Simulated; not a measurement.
Input, command and steps of a relaxation.

```yaml
crystal:
  lattice:
    - [3.2394194296, 0.0, 0.0]
    - [0.0, 3.9597378089, 0.0]
    - [0.0, 0.0, 7.1080176287]
  atoms:
    - { symbol: Cu, position: [0.0, 0.5, 0.4648711281] }
    - { symbol: Cu, position: [0.5, 0.0, 0.5351288719] }
    - { symbol: Te, position: [0.0, 0.0, 0.227298277] }
    - { symbol: Te, position: [0.5, 0.5, 0.772701723] }
basis:
  ecutwfc: 420
kpoints:
  mp_grid: { grid: [14, 10, 6] }
hamiltonian:
  xc: pbesol
scf:
  occupations: { method: gaussian, width: 0.1 }
output:
  forces: true
  stress: true
  eigenvalues: true
relax:
  adjacent_minimum: "off"
  f_tol: 0.01
  max_steps: 30
  cell: { stress_tol: 0.1, fix: [volume] }
```

```bash
dft run input.yaml --threads 1 --pin off --max-ram 2560MiB --backend cpu --events-out ev --progress --plain --runs-dir out
```

Level of theory: DFT PBEsol, scalar-relativistic, plane waves, PAW.

The volume is held at 1.03 times that of the relaxed cell.

Of 5 frames 4 are shown, positions in Å and forces in eV/Å; the SCF threshold varies from step to step. Steps run on the plane waves of an earlier cell, with a Pulay correction in the pressure. The basis is chosen afresh for the last frame, the zero of the energies, and at times for earlier ones too; energy and pressure can step there, also at an unchanged geometry. Where two frames share a geometry here, they differ by under 2 meV/atom and 0.3 GPa.

```xyz
4
Lattice="3.2394 0.0000 0.0000 0.0000 3.9597 0.0000 0.0000 0.0000 7.1080" Properties=species:S:1:pos:R:3:forces:R:3 pbc="T T T" step=1 free_energy_over_end_meV_per_atom=3.51 pressure_GPa=-2.12
Cu    0.0000    1.9799    3.3043    0.0000    0.0000    0.0112
Cu    1.6197    0.0000    3.8037    0.0000    0.0000   -0.0112
Te    0.0000    0.0000    1.6156    0.0000    0.0000    0.2902
Te    1.6197    1.9799    5.4924    0.0000    0.0000   -0.2902
4
Lattice="3.2063 0.0000 0.0000 0.0000 3.9555 0.0000 0.0000 0.0000 7.1892" Properties=species:S:1:pos:R:3:forces:R:3 pbc="T T T" step=2 free_energy_over_end_meV_per_atom=1.07 pressure_GPa=0.05
Cu    0.0000    1.9778    3.3443    0.0000    0.0000    0.0005
Cu    1.6031    0.0000    3.8449    0.0000    0.0000   -0.0005
Te    0.0000    0.0000    1.6976    0.0000    0.0000   -0.1519
Te    1.6031    1.9778    5.4916    0.0000    0.0000    0.1519
4
Lattice="3.2204 0.0000 0.0000 0.0000 3.9424 0.0000 0.0000 0.0000 7.1814" Properties=species:S:1:pos:R:3:forces:R:3 pbc="T T T" step=3 free_energy_over_end_meV_per_atom=0.17 pressure_GPa=-0.62
Cu    0.0000    1.9712    3.3429    0.0000    0.0000    0.0105
Cu    1.6102    0.0000    3.8385    0.0000    0.0000   -0.0105
Te    0.0000    0.0000    1.6772    0.0000    0.0000    0.0007
Te    1.6102    1.9712    5.5042    0.0000    0.0000   -0.0007
4
Lattice="3.2255 0.0000 0.0000 0.0000 3.9194 0.0000 0.0000 0.0000 7.2121" Properties=species:S:1:pos:R:3:forces:R:3 pbc="T T T" step=5 free_energy_over_end_meV_per_atom=0.00 pressure_GPa=-0.45
Cu    0.0000    1.9597    3.3654    0.0000    0.0000    0.0032
Cu    1.6128    0.0000    3.8467    0.0000    0.0000   -0.0032
Te    0.0000    0.0000    1.6885    0.0000    0.0000   -0.0001
Te    1.6128    1.9597    5.5236    0.0000    0.0000    0.0001
```

Time: 3.5 min on 1 thread of Arm Neoverse V2, with other jobs on the host, peak memory 0.74 GiB.

The cell holds layers, and where no dispersion correction was added their binding is poorly described.